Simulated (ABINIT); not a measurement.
# NbC (Niobocarbide) (Fm-3m) in ABINIT: settings compared

Aim: see how the results for NbC (Niobocarbide) move with the level of theory and the settings. Levels: SOGGA, BLYP+D3. Tasks: band structure, equation of state.

All numbers are computed with ABINIT 10.8.3 (patched build); they aren't measurements. Logs are shortened: lines on timing, memory, paths and dates and some standing lists are left out, and cuts for length are marked. The log counts tension as positive stress, the text compression.

**1. Starting point**

Symmetry: Fm-3m, No. 225, cubic system. The conventional cell has a = 4.469 Å, b = 4.469 Å, c = 4.469 Å, α = 90.00°, β = 90.00°, γ = 90.00°. Nb (site symmetry m-3m) has 6 C at 2.23 Å as nearest neighbours. Around C (site symmetry m-3m) lie 6 Nb at 2.23 Å.

**2. Band structure, SOGGA**

Input file run.abi:

```
ndtset 2

pp_dirpath "./"
pseudos "Nb.GGA_PBE-JTH.xml, C.GGA_PBE-JTH.xml"

acell 3.1601309158 3.1601309158 3.1601309158 Angstrom
rprim
     0.0000000000     0.7071067812     0.7071067812
     0.7071067812     0.0000000000     0.7071067812
     0.7071067812     0.7071067812     0.0000000000
ntypat 2
znucl 41 6
natom 2
typat 1 2
xred
     0.0000000000     0.0000000000     0.0000000000
     0.5000000000     0.5000000000     0.5000000000

ecut 20.0
pawecutdg 40.0

ixc -150130

occopt 3
tsmear 0.00183747

nstep 100

iomode 3
prtwf 0
prteig 0
prtebands 0
enunit 1
prtden1 1
prtvha1 1
prtvclmb1 1
prtpot1 1

kptopt1 1
ngkpt1 10 10 10
nshiftk1 1
shiftk1 0.0 0.0 0.0
nband1 13
tolvrs1 1.0e-9

iscf2 -2
getden2 1
nband2 17
nbdbuf2 2
tolwfr2 1.0e-12
kptopt2 -9
ndivsm2 8
prteig2 1
prtvol2 -3
kptbounds2
     0.0000000000     0.0000000000     0.0000000000
     0.5000000000     0.0000000000     0.5000000000
     0.5000000000     0.2500000000     0.7500000000
     0.3750000000     0.3750000000     0.7500000000
     0.0000000000     0.0000000000     0.0000000000
     0.5000000000     0.5000000000     0.5000000000
     0.6250000000     0.2500000000     0.6250000000
     0.5000000000     0.2500000000     0.7500000000
     0.5000000000     0.5000000000     0.5000000000
     0.3750000000     0.3750000000     0.7500000000
```

Potentials or basis: JTH PAW PBE v2.0.

Command:

```console
abinit run.abi > log 2>&1
```

run.abo:

```text
.Version 10.8.3 of ABINIT
 DATASET    1 : space group Fm -3 m (#225); Bravais cF (face-center cubic)
================================================================================
 Values of the parameters that define the memory need for DATASET  1.
     intxc =       0    ionmov =       0      iscf =      17    lmnmax =      18
     lnmax =       6     mgfft =      27  mpssoang =       3    mqgrid =    3001
     natom =       2  nloc_mem =       2    nspden =       1   nspinor =       1
    nsppol =       1      nsym =      48    n1xccc =       1    ntypat =       2
    occopt =       3   xclevel =       2
       mpw =         656          nfft =       19683          nkpt =          47
 PAW method is used; the additional fine FFT grid is defined by:
   mgfftf=        36    nfftf =     46656
================================================================================
================================================================================

 DATASET    2 : space group Fm -3 m (#225); Bravais cF (face-center cubic)
================================================================================
 Values of the parameters that define the memory need for DATASET  2.
     intxc =       0    ionmov =       0      iscf =      -2    lmnmax =      18
     lnmax =       6     mgfft =      27  mpssoang =       3    mqgrid =    3001
     natom =       2  nloc_mem =       2    nspden =       1   nspinor =       1
    nsppol =       1      nsym =      48    n1xccc =       1    ntypat =       2
    occopt =       3   xclevel =       2
       mpw =         660          nfft =       19683          nkpt =         139
 PAW method is used; the additional fine FFT grid is defined by:
   mgfftf=        36    nfftf =     46656
================================================================================
================================================================================

--------------------------------------------------------------------------------
------------- Echo of variables that govern the present computation ------------
--------------------------------------------------------------------------------
 -outvars: echo values of preprocessed input variables --------
            acell      5.9717819529E+00  5.9717819529E+00  5.9717819529E+00 Bohr
              amu      9.29063800E+01  1.20110000E+01
             ecut      2.00000000E+01 Hartree
           enunit           1
           getden1          0
           getden2          1
             iscf1         17
             iscf2         -2
              ixc     -150130
           jdtset        1    2
           kptopt1          1
           kptopt2         -9
         kptrlatt       10    0    0      0   10    0      0    0   10
          kptrlen1     5.97178195E+01
          kptrlen2     3.00000000E+01
            natom           2
            nband1         13
            nband2         17
           nbdbuf1          0
           nbdbuf2          2
           ndtset           2
           ndivsm1          0
           ndivsm2          8
            ngfft          27      27      27
          ngfftdg          36      36      36
             nkpt1         47
             nkpt2        139
            nstep         100
             nsym          48
           ntypat           2
           occopt           3
        pawecutdg      4.00000000E+01 Hartree
         pawxcdev           0
        prtebands           0
           prteig1          0
           prteig2          1
           prtpot1          1
           prtpot2          0
         prtvclmb1          1
         prtvclmb2          0
           prtvha1          1
           prtvha2          0
           prtvol1          0
           prtvol2         -3
            prtwf           0
            rprim      0.0000000000E+00  7.0710678120E-01  7.0710678120E-01
                       7.0710678120E-01  0.0000000000E+00  7.0710678120E-01
[... 234 lines left out ...]
 R(3)=  4.2226875  4.2226875  0.0000000  G(3)=  0.1184080  0.1184080 -0.1184080
 Unit cell volume ucvol=  1.5059024E+02 bohr^3
 Angles (23,13,12)=  6.00000000E+01  6.00000000E+01  6.00000000E+01 degrees

 Coarse grid specifications (used for wave-functions):

 getcut: wavevector=  0.0000  0.0000  0.0000  ngfft=  27  27  27
         ecut(hartree)=     20.000   => boxcut(ratio)=   2.16586

 Fine grid specifications (used for densities):

 getcut: wavevector=  0.0000  0.0000  0.0000  ngfft=  36  36  36
         ecut(hartree)=     40.000   => boxcut(ratio)=   2.11740
--------------------------------------------------------------------------------

================================================================================
 Non-SCF case, kpt    1 (  0.00000  0.00000  0.00000), residuals and eigenvalues=
  4.40E-13  7.74E-13  4.48E-13  4.90E-13  2.02E-13  2.99E-13  6.61E-13  1.79E-13
  2.93E-13  4.72E-13  1.48E-13  4.84E-13  3.23E-13  3.22E-13  3.37E-13  3.79E-09
  4.21E-09
 -1.4971E+00 -6.0576E-01 -6.0576E-01 -6.0576E-01  5.1797E-02  4.9668E-01
  4.9668E-01  4.9668E-01  5.3903E-01  5.3903E-01  5.3903E-01  5.5883E-01
  5.5883E-01  8.2428E-01  9.0362E-01  1.3620E+00  1.3620E+00
 Non-SCF case, kpt    2 (  0.02174  0.00000  0.02174), residuals and eigenvalues=
  9.13E-13  8.57E-13  2.78E-13  5.62E-13  9.42E-13  6.89E-13  4.08E-13  8.51E-13
  8.37E-13  1.06E-13  2.40E-13  2.72E-13  5.15E-13  9.53E-13  1.02E-13  1.67E-09
  2.07E-04
[... 948 lines left out ...]
 Non-SCF case, kpt  138 (  0.38393  0.38393  0.73214), residuals and eigenvalues=
  4.58E-13  5.35E-13  3.48E-13  3.45E-13  8.27E-13  2.07E-13  1.98E-13  3.32E-13
  1.17E-13  9.12E-13  2.10E-13  2.07E-13  1.53E-13  5.13E-13  6.91E-13  2.14E-11
  3.92E-05
 -1.4919E+00 -6.2837E-01 -6.2401E-01 -6.1350E-01  1.3311E-01  3.4854E-01
  3.8778E-01  4.1161E-01  5.4129E-01  6.3511E-01  6.7330E-01  7.6227E-01
  7.6542E-01  9.7020E-01  9.9017E-01  1.0473E+00  1.1896E+00
 Non-SCF case, kpt  139 (  0.37500  0.37500  0.75000), residuals and eigenvalues=
  2.07E-13  8.86E-13  2.95E-13  3.42E-13  2.57E-13  4.05E-13  6.66E-13  2.48E-13
  6.38E-13  2.95E-13  1.07E-13  7.39E-13  3.43E-13  3.50E-13  3.04E-13  1.27E-10
  1.02E-04
 -1.4918E+00 -6.2876E-01 -6.2361E-01 -6.1387E-01  1.2959E-01  3.5430E-01
  3.8933E-01  4.1759E-01  5.3403E-01  6.3872E-01  6.7372E-01  7.5271E-01
  7.6405E-01  9.7886E-01  9.8010E-01  1.0540E+00  1.2025E+00

--- !ResultsGS
iteration_state: {dtset: 2, }
comment   : Summary of ground state results
lattice_vectors:
- [  0.0000000,   4.2226875,   4.2226875, ]
- [  4.2226875,   0.0000000,   4.2226875, ]
- [  4.2226875,   4.2226875,   0.0000000, ]
lattice_lengths: [   5.97178,    5.97178,    5.97178, ]
lattice_angles: [ 60.000,  60.000,  60.000, ] # degrees, (23, 13, 12)
lattice_volume:   1.5059024E+02
convergence: {deltae:  0.000E+00, res2:  0.000E+00, residm:  9.988E-13, diffor:  0.000E+00, }
etotal    :  -6.32414515E+01
entropy   :   0.00000000E+00
fermie    :   5.43367041E-01
cartesian_stress_tensor: null
pressure_GPa: null
xred      :
- [  0.0000E+00,   0.0000E+00,   0.0000E+00, Nb]
- [  5.0000E-01,   5.0000E-01,   5.0000E-01,  C]
cartesian_forces: null
force_length_stats: {min: null, max: null, mean: null, }
...

 Integrated electronic density in atomic spheres:
 ------------------------------------------------
 Atom  Sphere_radius  Integrated_density
    1        2.22094         10.15670447
    2        1.50737          2.41180589

================================================================================

 ----iterations are completed or convergence reached----

 Mean square residual over all n,k,spin=   45.907E-14; max=  99.877E-14
 reduced coordinates (array xred) for    2 atoms
       0.000000000000      0.000000000000      0.000000000000
       0.500000000000      0.500000000000      0.500000000000

 cartesian coordinates (angstrom) at end:
    1      0.00000000000000     0.00000000000000     0.00000000000000
    2      2.23455000004195     2.23455000004195     2.23455000004195
 length scales=  5.971781952876  5.971781952876  5.971781952876 bohr
              =  3.160130915800  3.160130915800  3.160130915800 angstroms
 Eigenvalues (   eV  ) for nkpt= 139  k points:
 kpt#   1, nband= 17, wtk=  1.00000, kpt=  0.0000  0.0000  0.0000 (reduced coord)
 -40.73740  -16.48363  -16.48363  -16.48363    1.40948   13.51524   13.51524   13.51524
  14.66762   14.66762   14.66762   15.20658   15.20658   22.42970   24.58867   37.06078
  37.06078
 kpt#   2, nband= 17, wtk=  1.00000, kpt=  0.0217  0.0000  0.0217 (reduced coord)
 -40.73671  -16.48758  -16.48500  -16.48500    1.42582   13.47273   13.47273   13.49479
  14.24023   14.73251   14.73251   15.21320   15.63457   22.46112   24.62933   36.90517
  36.97943
 kpt#   3, nband= 17, wtk=  1.00000, kpt=  0.0435  0.0000  0.0435 (reduced coord)
 -40.73468  -16.49951  -16.48908  -16.48908    1.47437   13.36799   13.36799   13.43463
  13.63256   14.90357   14.90357   15.23316   16.24228   22.55604   24.75002   36.49955
  36.49979
 kpt#   4, nband= 17, wtk=  1.00000, kpt=  0.0652  0.0000  0.0652 (reduced coord)
 -40.73138  -16.51906  -16.49586  -16.49586    1.55379   13.02477   13.23903   13.23903
  13.33776   15.14155   15.14155   15.26556   16.84689   22.71602   24.94707   35.95279
  35.95281
 kpt#   5, nband= 17, wtk=  1.00000, kpt=  0.0870  0.0000  0.0870 (reduced coord)
[... 525 lines left out ...]
  15.16779   17.12369   18.20688   20.91509   21.49616   25.56509   27.43891   28.46151
  31.25014
 kpt# 137, nband= 17, wtk=  1.00000, kpt=  0.3929  0.3929  0.7143 (reduced coord)
 -40.59795  -17.10737  -16.96683  -16.68287    3.73173    9.29478   10.50183   11.03478
  14.94327   17.19554   18.27638   20.78667   21.16680   26.02849   27.20982   28.43238
  31.81950
 kpt# 138, nband= 17, wtk=  1.00000, kpt=  0.3839  0.3839  0.7321 (reduced coord)
 -40.59601  -17.09874  -16.98016  -16.69420    3.62205    9.48422   10.55194   11.20044
  14.72934   17.28236   18.32142   20.74250   20.82802   26.40041   26.94401   28.49855
  32.36978
 kpt# 139, nband= 17, wtk=  1.00000, kpt=  0.3750  0.3750  0.7500 (reduced coord)
 -40.59481  -17.10935  -16.96916  -16.70422    3.52643    9.64108   10.59416   11.36320
  14.53159   17.38053   18.33279   20.48223   20.79089   26.63601   26.66999   28.67984
  32.72049

== END DATASET(S) ==============================================================
================================================================================

 -outvars: echo values of variables after computation  --------
            acell      5.9717819529E+00  5.9717819529E+00  5.9717819529E+00 Bohr
           etotal1    -6.3241451508E+01
            fcart1    -0.0000000000E+00 -0.0000000000E+00 -0.0000000000E+00
                      -0.0000000000E+00 -0.0000000000E+00 -0.0000000000E+00
            rprim      0.0000000000E+00  7.0710678120E-01  7.0710678120E-01
                       7.0710678120E-01  0.0000000000E+00  7.0710678120E-01
                       7.0710678120E-01  7.0710678120E-01  0.0000000000E+00
           strten1     2.3779971556E-04  2.3779971556E-04  2.3779971556E-04
                       0.0000000000E+00  0.0000000000E+00  0.0000000000E+00
           xangst      0.0000000000E+00  0.0000000000E+00  0.0000000000E+00
                       2.2345500000E+00  2.2345500000E+00  2.2345500000E+00
             xred      0.0000000000E+00  0.0000000000E+00  0.0000000000E+00
                       5.0000000000E-01  5.0000000000E-01  5.0000000000E-01
 Calculation completed.
```

Wall time 48 s (1 thread of Arm Neoverse V1, shared host); peak memory 0.12 GiB.

What came out:

```yaml
Free_energy: -1720.8876 eV
Pressure: -7.0 GPa
Band_gap_on_the_k_mesh: none (metal or under the smearing width)
Valence_electrons_inside_the_program's_atomic_spheres: Nb 10.16; C 2.41
```

Levels at the corners of the path, in eV from the Fermi level:
| point | band 6 | band 7 | band 8 | band 9 | band 10 | band 11 |
| --- | --- | --- | --- | --- | --- | --- |
| Γ | -1.27 | -1.27 | -1.27 | -0.12 | -0.12 | -0.12 |
| X | -4.20 | -3.82 | -1.23 | -1.23 | 2.09 | 3.36 |
| W | -4.58 | -4.37 | -4.37 | 1.62 | 1.62 | 3.37 |
| K | -5.14 | -4.19 | -3.42 | -0.25 | 2.59 | 3.55 |
| Γ | -1.27 | -1.27 | -1.27 | -0.12 | -0.12 | -0.12 |
| L | -7.57 | -5.06 | -5.06 | 2.25 | 2.25 | 3.68 |
| U | -5.14 | -4.19 | -3.42 | -0.25 | 2.59 | 3.55 |
| W | -4.58 | -4.37 | -4.37 | 1.62 | 1.62 | 3.37 |
| L | -7.57 | -5.06 | -5.06 | 2.25 | 2.25 | 3.68 |
| K | -5.14 | -4.19 | -3.42 | -0.25 | 2.59 | 3.55 |

Caveat: the PAW data sets were made with another functional, which shifts forces and pressure a little.

**3. Equation of state, BLYP+D3**

Input file run.abi:

```
# Datasets: one volume each
ndtset 7
getwfk -1
scalecart1 3*0.9795861087
scalecart2 3*0.9864848297
scalecart3 3*0.9932883884
scalecart4 3*1.0000000000
scalecart5 3*1.0066227096
scalecart6 3*1.0131594038
scalecart7 3*1.0196128224

# Pseudopotentials
pp_dirpath "./"
pseudos "Nb.GGA_PBE-JTH.xml, C.GGA_PBE-JTH.xml"

# Structure
acell 3.1601309158 3.1601309158 3.1601309158 Angstrom
rprim
     0.0000000000     0.7071067812     0.7071067812
     0.7071067812     0.0000000000     0.7071067812
     0.7071067812     0.7071067812     0.0000000000
ntypat 2
znucl 41 6
natom 2
typat 1 2
xred
     0.0000000000     0.0000000000     0.0000000000
     0.5000000000     0.5000000000     0.5000000000

# Plane-wave basis
ecut 20.0
pawecutdg 40.0

# k points
kptopt 1
ngkpt 10 10 10
nshiftk 1
shiftk 0.0 0.0 0.0

# Exchange and correlation
ixc -106131
vdw_xc 6

# Bands and occupations
nband 13
occopt 3
tsmear 0.00183747

# SCF cycle
nstep 100
tolvrs 1.0e-9

# Output
iomode 3
prtwf 1
prtden 0
prteig 0
prtebands 0
enunit 1
```

Potentials or basis: JTH PAW PBE v2.0.

Command:

```console
abinit run.abi > log 2>&1
```

It took 1.7 min on 1 thread of Arm Neoverse V1, shared host; peak memory 0.14 GiB.

Results (log left out):

```
Equilibrium volume                      : 11.27 Å³/atom
Bulk modulus                            : 293 GPa
Pressure derivative of the bulk modulus : 4.3 (rough: it moves with the points fitted)
```

Energy against volume, from the lowest point:
| volume (Å³/atom) | energy (meV/atom) |
| --- | --- |
| 10.488 | 54.84 |
| 10.711 | 26.30 |
| 10.934 | 8.47 |
| 11.158 | 0.00 |
| 11.381 | 0.01 |
| 11.604 | 7.69 |
| 11.827 | 22.40 |

Caveat: pressures at fixed basis lie under the slope of the energies; the PAW data sets were made with another functional, which shifts forces and pressure a little. Zero-point motion and thermal expansion aren't in these numbers.

**4. The reference run**

An earlier run on the cell as given: functional PBE; potentials or basis JTH PAW PBE v2.0; cutoff 517 eV; k mesh 10 × 10 × 10; occupations fermi-dirac, width 0.05 eV; no spin polarisation.

* Pressure: 2.6 GPa
* Band gap on the k mesh: none (metal or under the smearing width)
* Valence electrons inside the program's atomic spheres: Nb 10.16; C 2.44

**5. Summary**

| task | level | cutoff (eV) | fine-grid cutoff | gap on the mesh (eV) | pressure (GPa) |
| --- | --- | --- | --- | --- | --- |
| band structure | SOGGA | 544 | 1088.46 eV | none | -7.0 |
| equation of state | BLYP+D3 | 544 | 1088.46 eV | - | - |
| single point | PBE | 517 | 1034.03 eV | none | 2.6 |

Alike in all rows: potentials or basis JTH PAW PBE v2.0; no spin polarisation; cell as given; k mesh 10 × 10 × 10; smearing fermi-dirac 0.05 eV.

Caveats: the PAW data sets were made with another functional, which shifts forces and pressure a little (some runs); pressures at fixed basis lie under the slope of the energies (some runs).

Total energies depend on the potentials used, so only differences within one code and one set of settings carry meaning.
